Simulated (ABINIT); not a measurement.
# Ti (P6_3/mmc) in ABINIT: settings compared

One crystal, Ti, is run at these levels: LDA, rPW86PBE; tasks: equation of state.

All numbers are computed with ABINIT 10.8.3 (patched build); they aren't measurements. Logs are shortened: lines on timing, memory, paths and dates and some standing lists are left out, and cuts for length are marked. The log counts tension as positive stress, the text compression.

## (1) The crystal as given

Symmetry: P6_3/mmc, No. 194, hexagonal system. The conventional cell has a = 2.950 Å, b = 2.950 Å, c = 4.680 Å, α = 90.00°, β = 90.00°, γ = 120.00°. Ti (site symmetry -6m2) is surrounded by 12 Ti at 2.89 to 2.95 Å.

## (2) Equation of state, LDA

run.abi reads:

```
# Datasets: one volume each
ndtset 7
getwfk -1
scalecart1 3*0.9795861087
scalecart2 3*0.9864848297
scalecart3 3*0.9932883884
scalecart4 3*1.0000000000
scalecart5 3*1.0066227096
scalecart6 3*1.0131594038
scalecart7 3*1.0196128224

# Pseudopotentials
pp_dirpath "./"
pseudos "Ti.LDA_PW-JTH.xml"

# Structure
acell 3*1.0 Angstrom
rprim
     2.9500000000     0.0000000000     0.0000000000
    -1.4750000000     2.5547749412     0.0000000000
     0.0000000000     0.0000000000     4.6800000000
ntypat 1
znucl 22
natom 2
typat 1 1
xred
     0.6666666667     0.3333333333     0.7500000000
     0.3333333333     0.6666666667     0.2500000000

# Plane-wave basis
ecut 15.0
pawecutdg 30.0

# k points
kptopt 1
ngkpt 10 10 6
nshiftk 1
shiftk 0.0 0.0 0.0

# Exchange and correlation
ixc 7

# Bands and occupations
nband 16
occopt 3
tsmear 0.00183747

# SCF cycle
nstep 100
tolvrs 1.0e-9

# Output
iomode 3
prtwf 1
prtden 0
prteig 0
prtebands 0
enunit 2
```

Potentials or basis: JTH PAW LDA v2.0.

On the command line:

```console
> abinit run.abi > log 2>&1
```

run.abo:

```text
.Version 10.8.3 of ABINIT
 DATASET    1 : space group P6_3/m m c (#194); Bravais hP (primitive hexag.)
================================================================================
 Values of the parameters that define the memory need for DATASET  1.
     intxc =       0    ionmov =       0      iscf =      17    lmnmax =      18
     lnmax =       6     mgfft =      32  mpssoang =       3    mqgrid =    3001
     natom =       2  nloc_mem =       2    nspden =       1   nspinor =       1
    nsppol =       1      nsym =      24    n1xccc =       1    ntypat =       1
    occopt =       3   xclevel =       1
       mpw =         634          nfft =       12800          nkpt =          56
 PAW method is used; the additional fine FFT grid is defined by:
   mgfftf=        45    nfftf =     40500
================================================================================
================================================================================
[... 71 lines left out ...]
 DATASET    7 : space group P6_3/m m c (#194); Bravais hP (primitive hexag.)
================================================================================
 Values of the parameters that define the memory need for DATASET  7.
     intxc =       0    ionmov =       0      iscf =      17    lmnmax =      18
     lnmax =       6     mgfft =      32  mpssoang =       3    mqgrid =    3001
     natom =       2  nloc_mem =       2    nspden =       1   nspinor =       1
    nsppol =       1      nsym =      24    n1xccc =       1    ntypat =       1
    occopt =       3   xclevel =       1
       mpw =         715          nfft =       12800          nkpt =          56
 PAW method is used; the additional fine FFT grid is defined by:
   mgfftf=        48    nfftf =     43200
================================================================================
================================================================================

--------------------------------------------------------------------------------
------------- Echo of variables that govern the present computation ------------
--------------------------------------------------------------------------------
 -outvars: echo values of preprocessed input variables --------
            acell      1.8897261259E+00  1.8897261259E+00  1.8897261259E+00 Bohr
              amu      4.78800000E+01
             ecut      1.50000000E+01 Hartree
           enunit           2
           getwfk          -1
                       outvar_i_n : Printing only first  50 k-points.
              ixc           7
           jdtset        1    2    3    4    5    6    7
                       outvar_i_n : Printing only first  50 k-points.
         kptrlatt       10    0    0      0   10    0      0    0    6
          kptrlen1     5.19802769E+01
          kptrlen2     5.23463472E+01
          kptrlen3     5.27073679E+01
          kptrlen4     5.30635096E+01
          kptrlen5     5.34149338E+01
          kptrlen6     5.37617938E+01
          kptrlen7     5.41042348E+01
[... 74 lines left out ...]
            xcart7     2.8420137585E+00  1.6408374085E+00  6.7630293507E+00
                      -3.1160768724E-16  3.2816748170E+00  2.2543431169E+00
             xred      6.6666666667E-01  3.3333333333E-01  7.5000000000E-01
                       3.3333333333E-01  6.6666666667E-01  2.5000000000E-01
            znucl       22.00000

================================================================================

 chkinp: Checking input parameters for consistency, jdtset=   1.

 chkinp: Checking input parameters for consistency, jdtset=   2.
[... 40 lines left out ...]
 getcut: wavevector=  0.0000  0.0000  0.0000  ngfft=  30  30  45
         ecut(hartree)=     30.000   => boxcut(ratio)=   2.05987

--- Pseudopotential description ------------------------------------------------
- pspini: atom type   1  psp file is ./Ti.LDA_PW-JTH.xml
 Pseudopotential format is: paw10
 basis_size (lnmax)=  6 (lmn_size= 18), orbitals=   0   0   1   1   2   2
 Spheres core radius: rc_sph= 2.30802695
 Shapefunction is BESSEL type: shapef(r,l)=aa(1,l)*jl(q(1,l)*r)+aa(2,l)*jl(q(2,l)*r)
 Radius for shape functions =  2.01037111
 Compensation charge density is not taken into account in XC energy/potential

   1.19384070E+03                                ecore*ucvol(ha*bohr**3)
--------------------------------------------------------------------------------

[... 1283 lines left out ...]
-Cartesian components of stress tensor (GPa)         [Pressure= -1.4209E+01 GPa]
- sigma(1 1)=  1.39837829E+01  sigma(3 2)=  0.00000000E+00
- sigma(2 2)=  1.39837829E+01  sigma(3 1)=  0.00000000E+00
- sigma(3 3)=  1.46588563E+01  sigma(2 1)=  0.00000000E+00

== END DATASET(S) ==============================================================
================================================================================

 -outvars: echo values of variables after computation  --------
            acell      1.8897261259E+00  1.8897261259E+00  1.8897261259E+00 Bohr
           etotal1    -1.1745452981E+02
           etotal2    -1.1745381998E+02
           etotal3    -1.1745275410E+02
           etotal4    -1.1745136549E+02
           etotal5    -1.1744968514E+02
           etotal6    -1.1744774027E+02
           etotal7    -1.1744555532E+02
            fcart1     4.3144325855E-29  2.4909388146E-29  1.3036220625E-22
                      -4.3144325855E-29 -2.4909388146E-29 -1.3036220625E-22
            fcart2     1.2240744975E-29  7.0671974061E-30 -1.2945055261E-22
                      -1.2240744975E-29 -7.0671974061E-30  1.2945055261E-22
            fcart3    -0.0000000000E+00 -0.0000000000E+00  3.2140969288E-23
                      -0.0000000000E+00 -0.0000000000E+00 -3.2140969288E-23
            fcart4    -2.4150618444E-29 -1.3943366059E-29 -0.0000000000E+00
                       2.4150618444E-29  1.3943366059E-29 -0.0000000000E+00
            fcart5     1.1995864097E-29 -2.0777446097E-29 -1.2686084382E-22
                      -1.1995864097E-29  2.0777446097E-29  1.2686084382E-22
[... 38 lines left out ...]
                       0.0000000000E+00  0.0000000000E+00  0.0000000000E+00
           xangst1     1.4448895103E+00  8.3420734775E-01  3.4383472415E+00
                       5.6535223156E-17  1.6684146955E+00  1.1461157472E+00
           xangst2     1.4550651238E+00  8.4008224093E-01  3.4625617522E+00
                       1.4732228187E-17  1.6801644819E+00  1.1541872507E+00
           xangst3     1.4651003729E+00  8.4587609469E-01  3.4864422433E+00
                      -1.1135925874E-16  1.6917521894E+00  1.1621474144E+00
           xangst4     1.4750000000E+00  8.5159164707E-01  3.5100000000E+00
                       9.5680578601E-18  1.7031832941E+00  1.1700000000E+00
           xangst5     1.4847684967E+00  8.5723149124E-01  3.5332457107E+00
                       7.0375088816E-18  1.7144629825E+00  1.1777485702E+00
           xangst6     1.4944101206E+00  8.6279808542E-01  3.5561895073E+00
                       4.3706808089E-17  1.7255961708E+00  1.1853965024E+00
           xangst7     1.5039289130E+00  8.6829376280E-01  3.5788410066E+00
                      -1.6489568672E-16  1.7365875256E+00  1.1929470022E+00
             xred      6.6666666667E-01  3.3333333333E-01  7.5000000000E-01
                       3.3333333333E-01  6.6666666667E-01  2.5000000000E-01
 Calculation completed.
```

Wall time 68 s (1 thread of Arm Neoverse V2, shared host); peak memory 0.12 GiB.

Results:

| Property | Result |
| --- | --- |
| Equilibrium volume | 16.14 Å³/atom (rough: see the caveat) |
| Bulk modulus at fixed shape and positions | 126 GPa (rough) |

Energy against volume, from the lowest point:
```
volume (Å³/atom)  energy (meV/atom)
          16.577               0.00
          16.930               9.66
          17.283              24.16
          17.636              43.05
          17.988              65.92
          18.341              92.38
          18.694             122.10
```

Caveat: pressures at fixed basis lie under the slope of the energies; the minimum lies near or beyond the end of the volumes run; the cell was scaled at fixed shape and fractional positions, which overstates the stiffness of a crystal with free parameters, most of all of layers and chains.

## (3) Equation of state, LDA

Edit run.abi of step 2 so:

```diff
@@ -13,3 +13,3 @@
 pp_dirpath "./"
-pseudos "Ti.LDA_PW-JTH.xml"
+pseudos "Ti.hgh"
 
@@ -30,4 +30,3 @@
 # Plane-wave basis
-ecut 15.0
-pawecutdg 30.0
+ecut 22.0
 
@@ -43,5 +42,5 @@
 # Bands and occupations
-nband 16
+nband 8
 occopt 3
-tsmear 0.00183747
+tsmear 0.05 eV
 
@@ -49,3 +48,3 @@
 nstep 100
-tolvrs 1.0e-9
+tolvrs 1.0e-10
 
@@ -57,2 +56 @@
 prtebands 0
-enunit 2
```

Potentials or basis: HGH LDA.

On the command line:

```console
> abinit run.abi > log 2>&1
```

Wall time 71 s (1 thread of Arm Neoverse V2, shared host); peak memory 0.11 GiB.

Results (log left out):

```yaml
Equilibrium_volume: "15.58 Å³/atom (rough: see the caveat)"
Bulk_modulus_at_fixed_shape_and_positions: 103 GPa (rough)
```

Energy against volume, from the lowest point:
| volume (Å³/atom) | energy (meV/atom) |
| --- | --- |
| 16.577 | 0.00 |
| 16.930 | 16.26 |
| 17.283 | 33.75 |
| 17.636 | 58.92 |
| 17.988 | 84.99 |
| 18.341 | 114.39 |
| 18.694 | 147.93 |

Caveat: the cutoff is too short for stress, so the log's stress isn't used; pressures at fixed basis lie under the slope of the energies; the fit is doubtful: noisy points or a state that changes with volume; the minimum lies near or beyond the end of the volumes run; the cell was scaled at fixed shape and fractional positions, which overstates the stiffness of a crystal with free parameters, most of all of layers and chains; HGH potentials are hard and often keep d shells in the core, so these values are rough.

## (4) Equation of state, rPW86PBE

run.abi reads:

```
# Datasets: one volume each
ndtset 7
getwfk -1
scalecart1 3*0.9795861087
scalecart2 3*0.9864848297
scalecart3 3*0.9932883884
scalecart4 3*1.0000000000
scalecart5 3*1.0066227096
scalecart6 3*1.0131594038
scalecart7 3*1.0196128224

# Pseudopotentials
pp_dirpath "./"
pseudos "Ti.GGA_PBE-JTH.xml"

# Structure
acell 3*1.0
rprim
     5.5746920676     0.0000000000     0.0000000000
    -2.7873460338     4.8278249489     0.0000000000
     0.0000000000     0.0000000000     8.8439182632
ntypat 1
znucl 22
natom 2
typat 1 1
xred
     0.6666666667     0.3333333333     0.7500000000
     0.3333333333     0.6666666667     0.2500000000

# Plane-wave basis
ecut 15.0
pawecutdg 30.0

# k points
kptopt 1
ngkpt 10 10 6
nshiftk 1
shiftk 0.0 0.0 0.0

# Exchange and correlation
ixc -144130

# Bands and occupations
nband 16
occopt 3
tsmear 0.00183747

# SCF cycle
nstep 100
tolvrs 1.0e-9

# Output
iomode 3
prtwf 1
prtden 0
prteig 0
prtebands 0
enunit 1
```

Potentials or basis: JTH PAW PBE v2.0.

On the command line:

```console
> abinit run.abi > log 2>&1
```

Run time: 98 s. Hardware: 1 thread of Arm Neoverse V2, shared host; peak memory 0.14 GiB.

It converged, with:

| Property | Result |
| --- | --- |
| Equilibrium volume | 17.81 Å³/atom |
| Bulk modulus at fixed shape and positions | 109 GPa |
| Pressure derivative of the bulk modulus | 3.5 |

Energy against volume, from the lowest point:
```
volume (Å³/atom)  energy (meV/atom)
          16.577              31.75
          16.930              15.38
          17.283               4.98
          17.636               0.00
          17.988               0.00
          18.341               4.57
          18.694              13.28
```

Caveat: pressures at fixed basis lie under the slope of the energies; the cell was scaled at fixed shape and fractional positions, which overstates the stiffness of a crystal with free parameters, most of all of layers and chains; the PAW data sets were made with another functional, which shifts forces and pressure a little.
